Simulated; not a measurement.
# Point defect: Be on a Ga site in GaN

These are results of DFT PBE, scalar-relativistic, plane waves, PAW, not measurements. (420 eV cutoff, 2×2×2 k-mesh, shifted by half a step, Gaussian smearing of 0.01 eV, collinear spin in charge 0 alone)

Host crystal, relaxed:

```yaml
crystal:
  lattice:
    - [3.21837, 0.00000, 0.00000]
    - [-1.60919, 2.78719, 0.00000]
    - [0.00000, 0.00000, 5.24317]
  atoms:
    - { symbol: Ga, position: [0.66667, 0.33333, 0.49913] }
    - { symbol: Ga, position: [0.33333, 0.66667, 0.99913] }
    - { symbol: N, position: [0.66667, 0.33333, 0.87587] }
    - { symbol: N, position: [0.33333, 0.66667, 0.37587] }
```

Supercell of 36 atoms, rows in host cell vectors: -1 1 1; -1 -2 1; 2 1 1. Atoms relax at the host's cell from a start displaced at random by 0.06 Å near the defect, so other minima may exist. The cell is small, so energies carry finite-size errors of tenths of an eV. The host's Kohn–Sham gap is 1.71 eV. Atoms are taken from and returned to the elements' standard states. Charged cells are corrected for image charges with the computed static dielectric tensor (mean 10.9) and aligned with the host's potential at far atoms (alignment terms reach 0.34 eV). No band-filling term is added, and the Fermi level counts from the host's valence band top.

Starting moments were lost in some runs.

Defect: Be on a Ga site at (0.667, 0.333, 0.499) of the host cell.

Q: What is the formation energy of the neutral defect?

A: 1.06 eV.

Q: Does the neutral defect carry a moment, and how do its surroundings relax?

A: It adds no moment. The nearest neighbours before are 3 N at 1.97 Å, 1 N at 1.98 Å; after relaxation the atoms near the site are 1 N at 1.82 Å, 1 N at 1.85 Å, 2 N at 1.86 Å; the largest move is 0.13 Å.

Q: Charges 0, -1 were computed. Which is stable where in the gap?

A: Among the charges computed the stable one is 0 at the valence band top, changing to -1 at 0.12 eV. In charge 0 the cell has partly filled bands: a level of the defect may be part filled, the carrier may sit in the host's bands, or levels may cross between the k points, so transitions that involve it are doubtful. Levels between neighbouring charges: (0/-1) 0.12 eV.

Cost: 3 runs of about 16 core-minutes in all, on Intel Xeon Platinum 8259CL (Skylake/Cascade Lake) (shared hosts).